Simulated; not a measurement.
# Ti2Sn (P6_3/mmc): notebook

Runs on Ti2Sn. Level: PBEsol. Tasks: band structure.

Everything below comes from runs of the program. Logs are shortened: lines on timing, memory, paths and dates and some standing lists are left out, and cuts for length are marked.

### 1 The structure

Symmetry: P6_3/mmc, No. 194, hexagonal system. The conventional cell has a = 4.653 Å, b = 4.653 Å, c = 5.700 Å, α = 90.00°, β = 90.00°, γ = 120.00°. Sn (site symmetry -6m2) is surrounded by 11 Ti at 2.69 to 3.04 Å. Ti (site symmetry -3m) is surrounded by 8 Ti at 2.85 to 3.04 Å and 6 Sn at 3.04 Å. Ti (site symmetry -6m2) is surrounded by 5 Sn at 2.69 to 2.85 Å and 6 Ti at 3.04 Å.

### 2 Band structure, PBEsol

Contents of input.yaml:

```yaml
crystal:
  lattice:
    - [4.653, 0.0, 0.0]
    - [-2.3265, 4.0296162038, 0.0]
    - [0.0, 0.0, 5.7]
  atoms:
    - { symbol: Sn, position: [0.6666666667, 0.3333333333, 0.75] }
    - { symbol: Sn, position: [0.3333333333, 0.6666666667, 0.25] }
    - { symbol: Ti, position: [0.0, 0.0, 0.5] }
    - { symbol: Ti, position: [0.0, 0.0, 0.0] }
    - { symbol: Ti, position: [0.6666666667, 0.3333333333, 0.25] }
    - { symbol: Ti, position: [0.3333333333, 0.6666666667, 0.75] }
hamiltonian:
  xc: pbesol
  pseudopotentials: { kind: paw }
kpoints:
  mp_grid: { grid: [7, 7, 5] }
  band_path:
    path:
      - [[0.0, 0.0, 0.0], [0.5, 0.0, 0.0], [0.3333333333, 0.3333333333, 0.0], [0.0, 0.0, 0.0], [0.0, 0.0, 0.5], [0.5, 0.0, 0.5], [0.3333333333, 0.3333333333, 0.5], [0.0, 0.0, 0.5]]
      - [[0.5, 0.0, 0.5], [0.5, 0.0, 0.0]]
      - [[0.3333333333, 0.3333333333, 0.0], [0.3333333333, 0.3333333333, 0.5]]
    npoints: 14
scf:
  occupations: { method: fermi_dirac, width: 0.05 }
  n_extra_bands: 15
output:
  forces: true
  stress: true
  eigenvalues: true
  fatbands: true
  write_density: true
  write_potential: true
  elf: true
  volumetric_format: npy
```

Potentials or basis: built-in PAW.

Launch:

```console
dft run input.yaml --threads 2 --pin off --max-ram 5632MiB --backend cpu --events-out ev --progress --plain --runs-dir out
```

The log of the run:

```text
Warning: RAYON_NUM_THREADS=2 ignored (pool sized by the plan → 2); use --threads N
scf.n_extra_bands = 15 over 38 filled bands (N_el = 76.0): the run solves 53 bands
Engine: dft, x86_64-unknown-linux-gnu
Pseudopotentials: kind: paw
Pseudopotential: Sn, paw, valence charge 14, recommended cutoff 420 eV (normal), Sn.paw
Pseudopotential: Ti, paw, valence charge 12, recommended cutoff 420 eV (normal), Ti.paw
Functional definition: PBEsol
  exchange = pbesol_x
  correlation = pbesol_c
Crystal: 6 atoms, lattice volume = 106.874 Å³
Basis set: ecut = 420 eV, 2125 PW (Γ), exchange–correlation on 64×64×80 points (8 copies of the dense FFT grid, shifted against one another)
Bands: 53, of which v1, the nominal top of the filled ones, is band 38 counted from 1 (37 counted from 0)
Symmetry: 24 space group operations
Space group: P63/mmc (ITA 194), of the structure as read, at distance tolerance 4.7e-5 Å
k-points: 24 of 245
Non-local potential: Sn, projectors of the file, l = 0: 2, l = 1: 2, l = 2: 2, l = 3: 2
Non-local potential: Ti, projectors of the file, l = 0: 3, l = 1: 2, l = 2: 3, l = 3: 1
PAW form: soft (Blöchl's): semilocal exchange-correlation on the pseudo side does not see the compensation charge
PAW frozen core: Sn, regenerated for the run's functional, and the local potential with it (the file was generated under x = pbe(κ = 0.804, μ = 0.2195149727645171), c = pbe(β = 0.06672455060314922))
PAW frozen core: Ti, regenerated for the run's functional, and the local potential with it (the file was generated under x = pbe(κ = 0.804, μ = 0.2195149727645171), c = pbe(β = 0.06672455060314922))
PAW one-centre angular grid: Sn, 590 points (default); XC on 64 Gauss nodes
PAW one-centre angular grid: Ti, 590 points (default); XC on 64 Gauss nodes
Initial density: superposition of atomic densities (neutral atoms: chi_scale 0, normalization atom), corrected by the library's trained network
Initial wavefunctions: pseudopotential atomic-orbital guess
Functional: x = pbesol(κ = 0.804, μ = 0.12345679012345678), c = pbesol(β = 0.046)
SCF iter   1: F=—  HF=-21797.507869 eV  |F-HF|=—  |Δ(HF+E_count)|=         —  Δρ=7.38e-3  dr2=6.11e-2  ethr=1.77e-3  ⟨swp⟩=6.1  Hψ=5333  notcnv=0  defer=8
preconditioner: auto → Resta (q_TF=auto, 2.578 Å⁻¹)  ε∞=4.2  [insulator: Δε(μ)=0.125 eV  Ē_g=13.257 eV  σ=0.050 eV  W_gap=0.55  n_scr=22 (ndim 8)  ℏωp=23.8 eV  f_vac=0.000  D(μ)=2.40/eV (n_scr^D=20)  ε∞_Penn≈4.2]
SCF iter   2: F=—  HF=-21797.494295 eV  |F-HF|=—  |Δ(HF+E_count)|=   1.36e-2  Δρ=2.54e-3  dr2=7.67e-3  ethr=8.04e-5  ⟨swp⟩=2.0  Hψ=1857  notcnv=0  defer=86
SCF iter   3: F=—  HF=-21797.492844 eV  |F-HF|=—  |Δ(HF+E_count)|=   1.45e-3  Δρ=4.03e-4  dr2=1.05e-4  ethr=1.01e-5  ⟨swp⟩=2.0  Hψ=1445  notcnv=0  defer=86
SCF iter   4: F=—  HF=-21797.492847 eV  |F-HF|=—  |Δ(HF+E_count)|=   2.86e-6  Δρ=6.30e-5  dr2=3.36e-6  ethr=1.39e-7  ⟨swp⟩=2.2  Hψ=1698  notcnv=0  defer=86
SCF iter   5: F=—  HF=-21797.492772 eV  |F-HF|=—  |Δ(HF+E_count)|=   7.49e-5  Δρ=1.86e-5  dr2=3.38e-7  ethr=4.42e-9  ⟨swp⟩=2.8  Hψ=2053  notcnv=0  defer=86
SCF iter   6: F=-21797.492772 eV  HF=-21797.492772 eV  |F-HF|=4.47e-9  |Δ(HF+E_count)|=   4.53e-8  Δρ=2.86e-6  dr2=6.61e-9  ethr=1.32e-10  ⟨swp⟩=13.2  Hψ=7831  notcnv=0
SCF 1 converged in 6 iterations: F = -21797.492772 eV  dr2 = 6.61e-9
NSCF: frozen V_eff on 129 k-points
SCF converged after 6 iterations
Free energy (F): -21797.492772 eV
Harris-Foulkes:  -21797.492772 eV  (|F-HF|=4.47e-9)
Internal energy: -21797.469969 eV  (E = F + TS)
E sigma→0 (E₀):  -21797.481370 eV
Entropy (-TS):   -0.022803 eV (-3.800 meV/atom)
Fermi energy:    14.540425 eV
--- Per-component energies (eV) ---
  E_band       = -632.438374
  E_kinetic    = 1474.018071
  E_local      = -4410.778415  (includes V_loc(G=0)·N_el)
  E_nonlocal   = -18.787672
  E_hartree    = 2205.631451
  E_xc         = -1148.569690
  E_vxc        = -684.864371  (∫ρ·V_xc dr)
  E_paw        = -12227.740296  (= ΣΔE_a)
  E_vpaw       = -1403.288092  (= ΣTr[D̂ρ^β])
  E_aug_tail   = 0.000473  (compensation charges beyond the density's cutoff)
  E_ewald      = -7672.371109
  E_core_change = 1.127217  (= ΣΔE_core)
  E_smearing   = -0.022803  (= −TS)
  E_closure    = -0.000000  (closes the sum)
  Σ components = -21797.492772   (vs F -21797.492772, Δ=0.00e0)
--- Forces (eV/Å), atoms counted from 1 ---
  atom   1  Sn    -0.00000000     0.00000000     0.00000000
  atom   2  Sn    -0.00000000    -0.00000000     0.00000000
  atom   3  Ti     0.00000000    -0.00000000     0.00000000
  atom   4  Ti     0.00000000    -0.00000000     0.00000000
  atom   5  Ti     0.00000000     0.00000000     0.00000000
  atom   6  Ti    -0.00000000    -0.00000000     0.00000000
  max |Σ_I F_I| component: 2.78e-17 eV/Å
--- Stress (GPa, compression-positive) ---
        1.846989       0.000000       0.000000
       -0.000000       1.846989       0.000000
        0.000000       0.000000      -5.196795
  P = ⅓ Tr σ = -0.5009 GPa (-5.009 kbar)
--- Band table (eV; the first three rows and the last of 24) ---
  k-point 0: bands = ["-42.0983", "-42.0853", "-41.9537", "-41.9121", "-18.6376", "-18.6127", "-18.5268", "-18.5268", "-18.4861", "-18.4467", "-18.4467", "-18.3231", "-18.3231", "-18.2818", "-18.2818", "-18.0507", "-6.5442", "-6.5440", "-6.4996", "-6.4996", "-6.4742", "-6.4742", "-6.4690", "-6.4690", "-6.4511", "-6.4511", "4.4601", "7.3265", "10.1954", "11.2758", "11.2758", "12.6498", "12.6498", "13.1452", "13.3208", "13.3208", "13.6817", "13.6817", "15.4381", "15.4381", "15.8236", "15.9938", "16.5800", "16.5800", "16.6010", "16.6010", "16.9578", "17.4792", "17.4792", "17.9206", "18.3492", "19.0525", "19.0525"]
  k-point 1: bands = ["-42.0968", "-42.0863", "-41.9500", "-41.9163", "-18.6370", "-18.6164", "-18.5202", "-18.5202", "-18.4561", "-18.4561", "-18.4448", "-18.3174", "-18.3174", "-18.2848", "-18.2848", "-18.0930", "-6.5394", "-6.5391", "-6.4961", "-6.4961", "-6.4757", "-6.4757", "-6.4679", "-6.4679", "-6.4533", "-6.4533", "4.6545", "6.8977", "10.5661", "11.3333", "11.3333", "12.3107", "12.3107", "13.1657", "13.5949", "13.5949", "13.7247", "13.7247", "15.0645", "15.5931", "15.5931", "16.0803", "16.5546", "16.5546", "16.5823", "16.5823", "17.1110", "17.2041", "17.2041", "17.7348", "18.5075", "19.2302", "19.2302"]
  k-point 2: bands = ["-42.0932", "-42.0892", "-41.9400", "-41.9271", "-18.6330", "-18.6250", "-18.5022", "-18.5022", "-18.4782", "-18.4782", "-18.3371", "-18.3051", "-18.3051", "-18.2931", "-18.2931", "-18.2030", "-6.5315", "-6.5314", "-6.4882", "-6.4882", "-6.4804", "-6.4804", "-6.4645", "-6.4645", "-6.4588", "-6.4588", "5.2109", "6.0331", "11.4337", "11.5188", "11.5188", "11.8523", "11.8523", "12.5318", "13.8181", "13.8181", "13.8263", "13.8263", "14.8989", "15.6380", "15.9957", "15.9957", "16.4212", "16.4212", "16.5922", "16.5922", "16.7300", "16.7300", "17.3009", "17.5127", "19.4888", "19.4921", "19.4921"]
  k-point 23: bands = ["-42.0866", "-42.0864", "-41.9460", "-41.9300", "-18.6590", "-18.6541", "-18.5107", "-18.4970", "-18.4930", "-18.4643", "-18.3476", "-18.3416", "-18.2801", "-18.2671", "-18.2624", "-18.1872", "-6.5248", "-6.5242", "-6.4907", "-6.4888", "-6.4867", "-6.4851", "-6.4799", "-6.4714", "-6.4688", "-6.4659", "6.5974", "6.7840", "9.9498", "10.0392", "10.8355", "11.4795", "12.5503", "12.5999", "14.0147", "14.1509", "14.2502", "14.2707", "14.6874", "14.7350", "15.2276", "15.2822", "15.7935", "16.0559", "16.1765", "16.1903", "16.3622", "16.4954", "16.7811", "16.9776", "17.6667", "17.7316", "19.7193"]
```

Wall time 6.6 s (2 threads of AMD EPYC 9R45 (Zen 5), shared host); peak memory 0.71 GiB.

Results:

```yaml
Free_energy: -21797.4928 eV
Pressure: -0.5 GPa
Band_gap_along_the_path: none (metal or under the smearing width)
```

Stress tensor (GPa, compression positive):
```
 1.85  0.00  0.00
 0.00  1.85  0.00
 0.00  0.00 -5.20
```

Levels at the corners of the path, in eV from the Fermi level:
| point | band 34 | band 35 | band 36 | band 37 | band 38 | band 39 | band 40 | band 41 | band 42 | band 43 |
| --- | --- | --- | --- | --- | --- | --- | --- | --- | --- | --- |
| Γ | -1.40 | -1.22 | -1.22 | -0.86 | -0.86 | 0.90 | 0.90 | 1.28 | 1.45 | 2.04 |
| M | -1.78 | -1.77 | -0.68 | -0.58 | -0.10 | 0.27 | 0.29 | 0.51 | 0.53 | 1.16 |
| K | -1.64 | -0.90 | -0.75 | -0.39 | -0.39 | 0.45 | 0.52 | 0.52 | 0.70 | 1.14 |
| Γ | -1.40 | -1.22 | -1.22 | -0.86 | -0.86 | 0.90 | 0.90 | 1.28 | 1.45 | 2.04 |
| A | -2.57 | -0.70 | -0.70 | -0.70 | -0.70 | 0.70 | 0.70 | 1.69 | 1.69 | 1.69 |
| L | -2.28 | -0.62 | -0.62 | -0.39 | -0.39 | 0.29 | 0.29 | 0.71 | 0.71 | 1.39 |
| H | -1.92 | -0.37 | -0.37 | -0.30 | -0.30 | 0.14 | 0.14 | 0.69 | 0.69 | 1.45 |
| A | -2.57 | -0.70 | -0.70 | -0.70 | -0.70 | 0.70 | 0.70 | 1.69 | 1.69 | 1.69 |
| L | -2.28 | -0.62 | -0.62 | -0.39 | -0.39 | 0.29 | 0.29 | 0.71 | 0.71 | 1.39 |
| M | -1.78 | -1.77 | -0.68 | -0.58 | -0.10 | 0.27 | 0.29 | 0.51 | 0.53 | 1.16 |
| K | -1.64 | -0.90 | -0.75 | -0.39 | -0.39 | 0.45 | 0.52 | 0.52 | 0.70 | 1.14 |
| H | -1.92 | -0.37 | -0.37 | -0.30 | -0.30 | 0.14 | 0.14 | 0.69 | 0.69 | 1.45 |

Caveat: spin-orbit coupling is left out, which moves the levels of the heavy elements; the PAW data sets come from PBE, with cores solved anew for the run's functional, which leaves a small shift of forces and pressure.

(Part 1 of 2 ends here.)
